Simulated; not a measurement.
Is this Te2W structure stable?

It was relaxed at this level from a Materials Project cell.

The calculation used DFT PBE, scalar-relativistic, plane waves, PAW. Settings of the last relaxation (6-atom cell): 420 eV, 12×12×2 k points, Gaussian smearing of 0.02 eV, no spin polarisation.

```cif
data_structure
_symmetry_space_group_name_H-M 'P 1'
_symmetry_Int_Tables_number 1
_cell_length_a 3.5595
_cell_length_b 3.5595
_cell_length_c 15.4199
_cell_angle_alpha 90.000
_cell_angle_beta 90.000
_cell_angle_gamma 120.000
_cell_volume 169.19
loop_
_atom_site_label
_atom_site_type_symbol
_atom_site_fract_x
_atom_site_fract_y
_atom_site_fract_z
_atom_site_occupancy
Te1 Te 0.33333 0.66667 0.86764 1
Te2 Te 0.66667 0.33333 0.13236 1
Te3 Te 0.66667 0.33333 0.36764 1
Te4 Te 0.33333 0.66667 0.63236 1
W1 W 0.33333 0.66667 0.25000 1
W2 W 0.66667 0.33333 0.75000 1
```

Energies over the elements count from the elements' standard structures at the same level, with no fitted energy shifts.

**Question.** These tests were run: energy against the elements; phonons on a 2×2×1 q mesh; elastic tensor. What do they show?

**Answer.**

| test | result |
| --- | --- |
| energy against the elements | −0.068 eV/atom |
| phonons on a 2×2×1 q mesh | no imaginary mode on the mesh |
| elastic tensor | least eigenvalue 4 GPa |

It fails none of these tests. Competing phases weren't compared here.

Weakly bound directions are ill-defined at this level, which has no dispersion term. Spin–orbit coupling, which can matter for Te and W, is left out. The reference form of Te is held partly by dispersion forces, which this level lacks. The run for the phonons used a 12×12×2 k mesh. The run for the elastic tensor used a 12×12×2 k mesh.

Wall-clock times, where recorded: PBE single point (6 atoms), 4.4 s; PBE cell relaxation (6 atoms), 96 s; PBE elastic-constant run (6 atoms), 9 min; PBE phonon run, 23 min. They ran on one thread of Intel Xeon 6975P-C (Granite Rapids). Launch command: `dft run input.yaml --threads 1 --pin off --max-ram 2560MiB --backend cpu --events-out ev --progress --plain --runs-dir out`. This isn't a like-for-like benchmark. The hosts were shared, and the program was a development build.
